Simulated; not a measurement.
ScZn: what symmetry allows forces and stress to be

```
Sc Zn
1.0
     3.44156   -0.13400    0.13400
    -0.13400    3.44156    0.13400
     0.13400    0.13400    3.44156
Sc Zn
1 1
Direct
  0.00517 0.00517 0.99483
  0.49483 0.49483 0.50517
```

Computed with DFT PBE, scalar-relativistic, plane waves, PAW.

Plane waves to 420 eV, a k mesh through Γ of 12×12×12 on the computed 2-atom cell and Gaussian smearing (0.10 eV); no spin polarisation.

This distorted cell has space group R3m, with 6 operations.

Question: Without a calculation: in which directions can each atom feel a force?

Answer: A force must be left unchanged by every operation that keeps its atom in place, so it lies in the space that those operations leave fixed. Atoms that the group maps onto each other feel forces of one size.
| atom | site symmetry | operations at the site | equivalent to atom | allowed force (Cartesian) |
| --- | --- | --- | --- | --- |
| Sc1 | 3m | 6 | 1 | along (0.58, 0.58, -0.58) |
| Zn2 | 3m | 6 | 2 | along (0.58, 0.58, -0.58) |

That leaves 2 independent force components of 6, tied by 1 condition that the forces sum to zero, so 1 remains. A relaxation in this cell that keeps the symmetry moves the atoms in these directions alone.

Question: And the stress tensor?

Answer: It must be invariant under the point group, which leaves 2 independent components: xx = yy, xx = zz, yy = zz, yz = xz. Further linear relations between components hold in this frame.

Question: Do the computed values obey this?

Answer: Yes. Forces (eV/Å):
```
Sc1 -0.182 -0.182  0.182
Zn2  0.182  0.182 -0.182
```

Stress (GPa, compression positive, xx yy zz yz xz xy): -3.63 -3.63 -3.63 -5.05 -5.05 5.05. The program imposes the same operations on density, forces and stress, so this confirms the analysis and is no independent test of the calculation.

Time and hardware: the PBE single point behind this (2 atoms in its input) took 24 s of wall time on one thread (processor not recorded). Launch command: `dft run input.yaml --threads 1 --pin off --max-ram 1331MiB --backend cpu --events-out ev --progress --plain --runs-dir out`. The program was a development build.
